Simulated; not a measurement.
## YSb under changes of volume

One of the cells (29.647 Å³/atom); the others are scaled copies at fixed shape and fractional positions:

```
Sb Y
1.0
     0.00000    3.09500    3.09500
     3.09500    0.00000    3.09500
     3.09500    3.09500    0.00000
Sb Y
1 1
Direct
  0.00000 0.00000 0.00000
  0.50000 0.50000 0.50000
```

| Property | Result |
| --- | --- |
| Program | unnamed code |
| Functional | LDA |
| Potentials or basis | all-electron LAPW, scalar-relativistic |
| Cutoff | 182 eV (chosen from the basis error) |
| Basis error allowed | 0.001 eV/atom |
| k mesh | 8 × 8 × 8 |
| Occupations | fermi-dirac, width 0.05 eV |
| Spin | no spin polarisation |

```tsv
volume (Å³/atom)	energy over the lowest point (meV/atom)	pressure (GPa)
27.868	0.00	-0.1
28.461	2.83	-1.5
29.054	10.61	-2.7
29.647	22.84	-3.9
30.240	39.09	-4.9
30.833	58.92	-5.8
31.426	?	?
```

Question: What does the run at 31.426 Å³/atom give?

Answer: Energy over the lowest point 81.98 meV/atom; pressure -6.6 GPa.

Worked out: A Birch-Murnaghan fit of order 3 (a polynomial in V^(-2/3)) to the other rows has its minimum at 27.85 Å³/atom, just outside them, with B0 = V·E''(V) = 70 GPa and B' = 4.0. It gives 81.99 meV/atom at 31.426 Å³/atom, against the run's 81.98, and -dE/dV = -6.6 GPa, against -6.6.

Energies are extrapolated to zero smearing.

Cost: 7 timed runs behind this (LDA single point; inputs of 2 atoms) took 7.4 to 8 s of wall time each (median 7.6 s), on one thread of Arm Neoverse V2. Launch command: `dft run input.yaml --threads 1 --pin off --max-ram 3072MiB --backend cpu --events-out ev --progress --plain --runs-dir out`. The hosts were shared with other jobs. The program was a development build.
